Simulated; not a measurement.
Runs of the program on MgAl2C2. The structure is trigonal, space group P-3m1 (No. 164). Conventional cell: a = 3.377 Å, b = 3.377 Å, c = 5.817 Å, α = 90.00°, β = 90.00°, γ = 120.00°. Al (site symmetry 3m) is surrounded by 4 C at 2.06 to 2.08 Å. Mg (site symmetry -3m) has 6 C at 2.49 Å as nearest neighbours. Around C (site symmetry 3m) lie 4 Al at 2.06 to 2.08 Å.

| task | level | cell | target pressure (GPa) | points for each segment of the path | gap on the mesh (eV) | pressure (GPa) | largest force (eV/Å) |
| --- | --- | --- | --- | --- | --- | --- | --- |
| relaxation of cell and atoms | PBEsol | relaxed to 5 GPa | 5 | - | (b) | 5.0 | - |
| band structure | revPBE | as given | - | 14 | 1.67 | 5.5 | (a) |
| band structure | PBE | as given | - | 14 | 1.66 | 3.1 | 3.07 |
| band structure | LDA | as given | - | 14 | 1.64 | -3.6 | 2.99 |
| relaxation of cell and atoms | PBEsol | relaxed to 2 GPa | 2 | - | 1.77 | 2.0 | - |
| band structure | PBEsol | as given | - | 14 | 1.58 | 0.6 | (c) |
| band structure | RPBE | as given | - | 14 | 1.67 | 6.2 | 3.10 |
| band structure | BLYP | as given | - | 14 | 1.95 | 5.1 | 3.12 |

Alike in all rows: potentials or basis built-in PAW; no spin polarisation; k mesh 7 × 7 × 4; cutoff (eV) 420; smearing fermi-dirac 0.05 eV.

**Question.** Estimate the missing entries.

**Answer.** (a) 3.09; (b) 1.76; (c) 3.04.

Caveats: the PAW data sets come from PBE, with cores solved anew for the run's functional, which leaves a small shift of forces and pressure (some runs); forces of over 1 eV/Å show positions far from the minimum, so gaps and moduli don't describe the material at rest (some runs); the k mesh misses the band edges, so the gap on the mesh is wider than the one along the path (some runs); odd divisions of the mesh miss points on the zone boundary, where band edges often lie, so the gap on the mesh can be too wide (some runs); the plane-wave basis is chosen anew once the cell has moved, so the energies of steps on either side of that aren't comparable (some runs).

Wall time of the runs with 5 atoms in the input: PBE band structure, 2.8 s; RPBE band structure, 2.8 s; PBEsol band structure, 2.9 s; BLYP band structure, 3 s; LDA band structure, 3.9 s; revPBE band structure, 4 s; PBEsol cell relaxation (2 runs), 9.4 to 9.7 s each. They ran on 2 threads of Arm Neoverse V1. Launch command: `dft run input.yaml --threads 2 --pin off --max-ram 5632MiB --backend cpu --events-out ev --progress --plain --runs-dir out`. The times give a sense of scale, and aren't a controlled comparison. The hosts were shared, so the times are rough. The program was a development build.
